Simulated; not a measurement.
CdAg: the change of pressure and energy less free atoms with volume scale

Periodic Kohn-Sham DFT of a crystal at fixed atoms, scaled to volume_scale times the given cell; pressure positive in compression, energy less spherical unpolarised free atoms, largest_vzz the field gradient of largest size among the nuclei. The results are calculated, by an electronic-structure code.

The cell before it is scaled or strained (space group Pm-3m, No. 221):
```
CELL_PARAMETERS angstrom
3.33000 0.00000 0.00000
0.00000 3.33000 0.00000
0.00000 0.00000 3.33000
ATOMIC_POSITIONS crystal
Cd 0.50000 0.50000 0.50000
Ag 0.00000 0.00000 0.00000
```

Settings of every row: method all-electron LAPW; functional PBE; relativity scalar; k mesh 12x12x12; filling fermi-dirac; smearing width 0.05 eV; basis error target 0.25 meV/atom; nucleus gaussian.

Atom start moment: 0 on all atoms.

```csv
row,volume scale,V (Å³/atom),pressure (GPa),energy less free atoms (eV/atom)
1,0.9405,17.364,11.533,-1.729
2,0.98,18.094,6.513,-1.7696
3,1,18.463,4.41,-1.7821
4,1.02,18.832,?,?
5,1.06,19.571,-0.509,-1.7945
```

Question: what pressure and energy less free atoms should row 4 give?

Worked fit of pressure. Take u = (V_r/V)^(2/3) − 1 with V_r = 18.279 Å³ an atom, which is twice the finite (Eulerian) strain; such expansions in the strain, on which the Birch-Murnaghan equation of state is built, carry the rest volume and the bulk modulus. The shown rows have u = 0.03483, 0.0068, -0.00666, -0.04451. Least squares give pressure = 5.4268 + 156.873 × u + 528.62 × u² GPa; a straight line predicts inner rows, each left out in turn, worse (root mean square 0.54 against 0.0099 GPa). The rows lie off it by 0.001, -0.005, 0.005, -0.001 (root mean square 0.0036 GPa). The pressure vanishes at u = -0.0400, or V = 19.43 Å³ an atom, and there the bulk modulus at fixed shape and fractions is B = −V dP/dV = (2/3)(1 + u) dP/du = 73.3 GPa. The withheld row has u = -0.01967, so the fit gives 5.4268 + 156.873 × (-0.01967) + 528.62 × (-0.01967)² = 2.546 GPa.

The calculation gave 2.557 GPa. The fit lies 0.011 GPa (0.091 % of the column's range) below it; its largest miss of a shown row is 0.005 GPa.

Worked fit of energy less free atoms. Take u = (V_r/V)^(2/3) − 1 with V_r = 18.279 Å³ an atom, which is twice the finite (Eulerian) strain; such expansions in the strain, on which the Birch-Murnaghan equation of state is built, carry the rest volume and the bulk modulus. The shown rows have u = 0.03483, 0.0068, -0.00666, -0.04451. Least squares give energy less free atoms = −1.77646 + 0.9419 × u + 12.06 × u² eV/atom; a straight line predicts inner rows, each left out in turn, worse (root mean square 0.012 against 0.00021 eV/atom). The rows lie off it by 0.0000, -0.0001, 0.0001, 0.0000. Its lowest point lies at u = -0.0391, or V = 19.4 Å³ an atom, and the curvature there gives the bulk modulus at fixed shape and fractions, B = (4/9)(1 + u)² E″(u)/V = 81.7 GPa. The withheld row has u = -0.01967, so the fit gives −1.77646 + 0.9419 × (-0.01967) + 12.06 × (-0.01967)² = -1.7903 eV/atom.

The calculation gave -1.7901 eV/atom. The fit lies 0.0002 eV/atom (0.31 % of the column's range) below it; its largest miss of a shown row is 0.0001 eV/atom.

Timing: 5 timed runs behind this (inputs of 2 atoms) took 28 to 44 s of wall time each (median 35 s), on one thread (processor not recorded). The program was a development build.
